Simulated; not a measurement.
A sound run on CrPdO2 (R-3m), total moment held at 2.53 μB (DFT, PBE, PAW with the program's default frozen-core files, scalar-relativistic):

```yaml
crystal:
  lattice:
    - [1.4720562901, 0.8498920953, 6.0193976397]
    - [-1.4720562901, 0.8498920953, 6.0193976397]
    - [0.0, -1.6997841907, 6.0193976397]
  atoms:
    - { symbol: Cr, position: [0.5, 0.5, 0.5], spin: 2.53 }
    - { symbol: Pd, position: [0.0, 0.0, 0.0] }
    - { symbol: O, position: [0.88867409, 0.88867409, 0.88867409] }
    - { symbol: O, position: [0.11132591, 0.11132591, 0.11132591] }
magnetization:
  spin_polarized: true
  initial_magnetization: 2.53
  spin_locking: { lock_magnetization: hard }
kpoints:
  mp_grid: { grid: [10, 10, 10] }
scf:
  occupations: { method: fermi_dirac, width: 0.05 }
  lower_state_search: "off"
hamiltonian:
  xc: pbe
  pseudopotentials: { kind: paw }
output:
  forces: true
  stress: true
  eigenvalues: true
```

It converged in 11 iterations. Site moments (μB): Cr1 2.25, Pd2 -0.17, O3 -0.01, O4 -0.01. Cell moment 2.53 μB. Pressure 3.51 GPa.

The input is then changed, output keys apart:

```diff
-  mp_grid: { grid: [10, 10, 10] }
+  mp_grid: { grid: [5, 5, 5] }
-  occupations: { method: fermi_dirac, width: 0.05 }
+  occupations: { method: methfessel_paxton, width: 0.3 }
```

Task: What happens?

Result: The calculation finished and met its thresholds. Free energy -11485.8316 eV against -11485.8974 eV (not comparable, since the functional, the files or the filling changed), cell moment 2.53 μB, pressure 4.15 GPa. These settings were drawn wide on purpose, so the numbers show their effect and aren't offered as converged values.
```
Warning: output.stress: scf.convergence.dr2_threshold = 1e-7 eV (the SCF's general default) is looser than the 4e-10 eV advised for a printed stress (1e-10 eV for each atom of the cell: 4). What an SCF threshold leaves in a stress goes as its square root, and in the free energy as the threshold itself, and one threshold admits the most on a small cell: of the crystals measured, under no hybrid fun …
basis.fft_grid_basis auto: the FFT boxes are laid along the combinations [[1, 0, -1], [0, 1, -1], [0, 0, 1]] of the cell's own vectors, 2.944, 2.944 and 6.255 Å long. The dense box has 20×20×45 points. Along the cell's own vectors, as sized, it would have 45×45×45, 5.06 times as many. Of the 12 symmetry operations that the crystal satisfies within crystal.symmetry.tolerance (time reversal apart; o …
Engine: dft
Pseudopotentials: kind: paw
Pseudopotential: Cr, paw, valence charge 14, recommended cutoff 420 eV (normal), Cr.paw
Pseudopotential: Pd, paw, valence charge 18, recommended cutoff 420 eV (normal), Pd.paw
Pseudopotential: O, paw, valence charge 6, recommended cutoff 420 eV (normal), O.paw
Functional definition: PBE
  parameter kappa = 0.804
  parameter beta = 0.06672455060314922
  exchange = pbe_x(kappa = kappa, mu = beta*pi^2/3)
  correlation = pbe_c(beta = beta)
Crystal: 4 atoms, lattice volume = 45.185 Å³
[...]
  atom   3  O     -0.00000000     0.00000000    -0.26804880
  atom   4  O      0.00000000    -0.00000000     0.26804880
  max |Σ_I F_I| component: 5.55e-17 eV/Å
--- Stress (GPa, compression-positive) ---
        3.981802       0.000000       0.000000
        0.000000       3.981802      -0.000000
        0.000000      -0.000000       4.495596
  P = ⅓ Tr σ = 4.1531 GPa (41.531 kbar)
--- Band table (eV; the first three rows and the last of 38) ---
  k-point 0 ↑: bands = ["-70.3282", "-59.3214", "-36.4235", "-35.8102", "-35.8102", "-30.6833", "-30.5916", "-30.5916", "-6.6803", "-5.0496", "5.4689", "7.7594", "7.7594", "9.2520", "9.8171", "10.8941", "10.8941", "11.5698", "11.5698", "12.1935", "12.1935", "12.6485", "12.6485", "13.0406", "16.6346", "16.7999", "16.7999", "19.7471"]
  k-point 1 ↑: bands = ["-70.3234", "-59.3132", "-36.4174", "-35.8612", "-35.8231", "-30.6710", "-30.6638", "-30.6076", "-6.2907", "-5.1092", "5.9534", "7.1151", "8.0263", "8.9170", "10.0763", "10.0905", "10.4397", "11.4566", "11.8940", "12.1440", "12.2471", "12.8374", "13.2235", "13.2425", "16.1272", "16.5993", "17.1405", "21.3774"]
  k-point 2 ↑: bands = ["-70.3157", "-59.3001", "-36.4076", "-35.9430", "-35.8437", "-30.7815", "-30.6482", "-30.6334", "-5.5703", "-5.2430", "6.4355", "6.7631", "7.8604", "8.3976", "9.0837", "9.3750", "10.1717", "11.9083", "12.3613", "12.4829", "13.2300", "13.3227", "13.3475", "14.0297", "16.1106", "16.4892", "17.3087", "22.2731"]
  k-point 18 ↓: bands = ["-70.4980", "-56.4580", "-36.6147", "-36.0298", "-35.9916", "-27.8807", "-27.8697", "-27.8119", "-6.0666", "-5.3025", "7.0660", "7.4418", "8.5784", "8.8838", "8.9776", "9.8827", "10.2669", "11.3262", "11.9588", "12.4274", "12.7913", "15.3201", "15.9878", "16.2970", "16.7176", "17.6941", "18.4356", "20.6766"]
```

Cost: of two timed runs behind this (inputs of 4 atoms), the shorter needed 1.6 s of wall time and the longer 8.1 s, on 2 threads of Arm Neoverse V2. Launch command: `dft run input.yaml --threads 2 --pin off --max-ram 6144MiB --backend cpu --events-out ev --progress --plain --runs-dir out`. The hosts were shared, and the program was a development build.
